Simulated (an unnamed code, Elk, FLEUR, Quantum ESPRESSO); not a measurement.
# Cost and result for the band gap of PbO

```cif
data_structure
_symmetry_space_group_name_H-M 'P4/nmm:1'
_symmetry_Int_Tables_number 129
_cell_length_a 3.9900
_cell_length_b 3.9900
_cell_length_c 5.0100
_cell_angle_alpha 90.000
_cell_angle_beta 90.000
_cell_angle_gamma 90.000
_cell_volume 79.76
loop_
_atom_site_label
_atom_site_type_symbol
_atom_site_symmetry_multiplicity
_atom_site_Wyckoff_symbol
_atom_site_fract_x
_atom_site_fract_y
_atom_site_fract_z
_atom_site_occupancy
Pb1 Pb 2 c 0.50000 0.00000 0.76000 1
O1 O 2 a 0.50000 0.50000 0.00000 1
```

```csv
rung,level,program and potentials,cutoff (eV),k mesh,task,core time,chip,band gap (eV),miss (eV),notes
GGA,PBE,"Quantum ESPRESSO, SG15 PBE 1.2",1197,2 × 2 × 2,single point,-,Arm Neoverse V2,1.12,-0.78,coarse mesh; mesh may miss the edge
GGA,PBEsol,"unnamed code, all-electron LAPW, scalar-relativistic",-,5 × 5 × 4,band structure,56 s,Arm Neoverse V2,1.09,-0.81,from the band path
GGA,PBE,"unnamed code, all-electron LAPW, scalar-relativistic",-,7 × 7 × 6,band structure,73 s,Arm Neoverse V2,1.15,-0.75,from the band path
GGA,PBE,"Elk, all-electron APW+lo",-,7 × 7 × 6,band structure,-,Arm Neoverse V1,(a),?,from the band path
GGA,PBEsol,"Elk, all-electron APW+lo",-,7 × 7 × 6,band structure,-,Arm Neoverse V1,(b),?,from the band path
GGA,PBEsol,"FLEUR, all-electron, FLAPW",-,7 × 7 × 6,band structure,-,Arm Neoverse V1,1.09,-0.81,from the band path
```

Times are single runs on shared hosts, so they are rough; meshes, cutoffs and the tasks' sizes weigh on the time. All rows: no spin polarisation. Gaps are the least found on the k mesh or the band path, and a mesh can miss the band edges. The cell comes from a database and isn't always the measured one. Meshes differ between rows, which moves values too. All levels ran on this one cell, unrelaxed unless noted. Meshes are those of the run's cell of 4 atoms unless a note names another. Misses use the values as printed. Runs on faulty files, with rough fits or with known faults for this quantity aren't shown. No row holds spin-orbit coupling.

Measured: 1.9 eV (arxiv:1210.8405). The runs are for a static lattice.

Q: Estimate the values left out from the other rows.

A: (a) 1.16 eV, miss -0.74; (b) 1.10 eV, miss -0.80.

The version of Quantum ESPRESSO was 7.5.
